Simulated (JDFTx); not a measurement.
GdS:

```
Gd S
1.0
     0.00000    2.79560    2.79560
     2.79560    0.00000    2.79560
     2.79560    2.79560    0.00000
Gd S
1 1
Direct
  0.00000 0.00000 0.00000
  0.50000 0.50000 0.50000
```

The cell comes from a database or a generator and needn't be the stable form of this composition.

- Program: JDFTx 1.7.0 (patched build)
- Task: single point
- Functional: PBE
- Potentials or basis: PseudoDojo-SR-PBE-0.4 3+ lanthanide files (Gd) + PseudoDojo-SR-PBE-0.5-standard (S)
- Cutoff: 707 eV
- Density cutoff: 5660 eV
- k mesh: 8 × 8 × 8
- Occupations: fermi-dirac, width 0.05 eV
- Spin: no spin polarisation

On this cell: largest force zero by symmetry; band gap on the k mesh none (metal or under the smearing width).

The same run follows on a disturbed copy (atoms moved at random, drawn with an rms of 0.05 Å):

```
CELL_PARAMETERS angstrom
0.00000 2.79560 2.79560
2.79560 0.00000 2.79560
2.79560 2.79560 0.00000
ATOMIC_POSITIONS crystal
Gd 0.99187 0.98908 0.01195
S 0.49044 0.49300 0.50811
```

Problem. What does the disturbed cell give?

Solution. The energy (extrapolated to zero smearing) moves by +0.4 meV/atom; largest force 0.109 eV/Å; band gap on the k mesh none (metal or under the smearing width).

Forces on the atoms (eV/Å):
```
Gd   0.001 -0.098  0.047
S   -0.001  0.098 -0.046
```

Caveats: the empty levels aren't tightly converged; the 4f electrons are frozen in the core as for a trivalent ion, so they carry no moment and show no levels; the run has no spin polarisation.

Cost: of two timed runs behind this (PBE single point; inputs of 2 atoms), the shorter took 2 min of wall time and the longer 20 min, on one thread of Arm Neoverse V1. Launch command: `jdftx -c 1 -i GdS.in -o GdS.out`. The hosts were shared, so the times are rough.
